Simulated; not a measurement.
Working through a check of PAW against all-electron LAPW of InGaP2, space group R3m

Program: the program's Python interface.

Interactive session:
```pycon
>>> import dft
>>> import numpy as np
>>> def count_gap(report):
...     # lowest empty less highest filled band, counting bands; zero where they overlap
...     return max(report.get("gap_by_band_count_ev") or 0.0, 0.0)
...
>>> structure = (
...     dft.Lattice.of((2.027372, 1.170504, 6.634343), (-2.027372, 1.170504, 6.634343), (0.0, -2.341007, 6.634343))
...     .atom("In", (0.500247, 0.500247, 0.500247))
...     .atom("Ga", (0.000219, 0.000219, 0.000219))
...     .atom("P", (0.119575, 0.119575, 0.119575))
...     .atom("P", (0.629958, 0.629958, 0.629958))
... )
>>> [site.symbol for site in structure.resolved().sites]
['In', 'Ga', 'P', 'P']
>>> model = (
...     structure.calculation()
...     .scf(extra_bands=16, lower_state_search="off")
...     .mixing("msr1", ndim=12, beta=0.4)
...     .functional("pbesol")
...     .occupations("fixed")
...     .kpoints(density=2.8)
...     .stress()
...     .forces()
...     .band_table()
... )
>>> variants = {
...     "PAW": model.pseudopotentials("paw"),
...     "LAPW": model.pseudopotentials("all_electron", lapw=True),
... }
>>> # totals differ by the cores that each treatment holds, so compare what does not depend on them
>>> rows = []
>>> for label, variant in variants.items():
...     report = variant.run(threads=1, backend="cpu").report
...     levels = np.array(report["eigenvalues_ev"][0]) - report["fermi_energy_ev"]
...     print(label, "levels at the first k-point near E_F:", np.round(levels[np.abs(levels) < 5], 3))
...     rows.append((label, report["n_electrons"], np.trace(report["stress_gpa"]) / 3, float(np.abs(report["forces_ev_ang"]).max()), count_gap(report)))
...
DeckWarning: basis.ecutwfc = 420 eV, auto-derived from the records' recommended cutoffs: set by In (normal level)
PAW levels at the first k-point near E_F: [-1.169 -1.169 -0.183 -0.     0.     0.478  1.507  3.746  3.746  3.814
  4.722  4.722]
LAPW levels at the first k-point near E_F: [-1.168 -1.168 -0.183 -0.     0.     0.479  1.507  3.748  3.748  3.816
  4.724  4.724]
>>> print("     treatment  electrons in bands           P GPa  max force component eV/A  gap by band count eV")
     treatment  electrons in bands           P GPa  max force component eV/A  gap by band count eV
>>> for row in rows:
...     print(f"{str(row[0]):>14s}  {row[1]:18.1f}  {row[2]:14.3f}  {row[3]:24.4f}  {row[4]:20.3f}")
...
           PAW                36.0          -2.611                    0.0533                 0.478
          LAPW                68.0          -2.615                    0.0525                 0.479
```

PAW gives -2.611 GPa and LAPW -2.615 GPa, 0.004 GPa apart. They took 10.3 and 114.5 s of processor time.

The settings weren't tested for convergence. Semilocal gaps usually lie well under measured ones. The Fermi level of a run with fixed occupations marks the highest occupied state on its mesh, not mid-gap. This cell is a computed structure, which may not be the phase found in nature. Levels are Kohn-Sham eigenvalues on this mesh, without spin-orbit coupling. Warnings are shown shortened and without file and line. Pressure is positive in compression; the treatments may keep other shells as core, so totals and counts of electrons can differ. Timing: 2.1 min on 1 thread of Arm Neoverse V2 (shared host), peak memory 0.71 GiB.
